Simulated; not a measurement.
Nb2O5: random displacements

All numbers below come from DFT r2SCAN, scalar-relativistic, plane waves, PAW. Settings: plane waves to 500 eV, k-mesh 6×6×6 (Γ-centred), Gaussian smearing 0.05 eV. No spin polarisation. Energies are free energies at this smearing, counted from the undisturbed cell; pressure is positive in compression.

The starting cell (relaxed at this level; it needn't be the usual structure):

```yaml
crystal:
  lattice:
    - [6.44747, -1.91193, 0.00769]
    - [6.44747, 1.91193, 0.00769]
    - [-0.05359, 0.00000, 3.98238]
  atoms:
    - { symbol: Nb, position: [0.85365, 0.85365, 0.93349] }
    - { symbol: Nb, position: [0.14635, 0.14635, 0.06651] }
    - { symbol: O, position: [0.85121, 0.85121, 0.48794] }
    - { symbol: O, position: [0.14879, 0.14879, 0.51206] }
    - { symbol: O, position: [0.00000, 0.00000, 0.00000] }
    - { symbol: O, position: [0.68479, 0.68479, 0.00397] }
    - { symbol: O, position: [0.31521, 0.31521, 0.99603] }
```

The atoms are displaced (Å, in the unstrained cell):

```tsv
atom	ux	uy	uz
Nb1	-0.025	0.010	-0.027
Nb2	0.132	0.061	-0.062
O3	-0.106	0.075	0.152
O4	-0.019	-0.091	-0.045
O5	-0.060	-0.102	0.030
O6	0.093	0.051	-0.057
O7	-0.014	-0.005	0.009
```

The cell is not strained.

Task: What are the energy change, the stress and the forces?

Result: ΔE = 159.1 meV/atom; stress (xx, yy, zz, yz, xz, xy; compression positive) (0.75, 7.46, 20.31, 0.00, -0.39, -0.17) GPa; gap on the mesh 2.65 eV.
```tsv
atom	Fx (eV/Å)	Fy	Fz
Nb1	2.53	-0.46	7.61
Nb2	-3.13	-0.49	0.68
O3	-0.22	0.08	-8.58
O4	0.34	0.64	-0.46
O5	2.00	0.37	-0.04
O6	-1.42	-0.95	0.38
O7	-0.11	0.80	0.42
```

Cost: 1 run of about 1.4 core-minutes, on Intel Xeon Platinum 8259CL (Skylake/Cascade Lake) (shared hosts).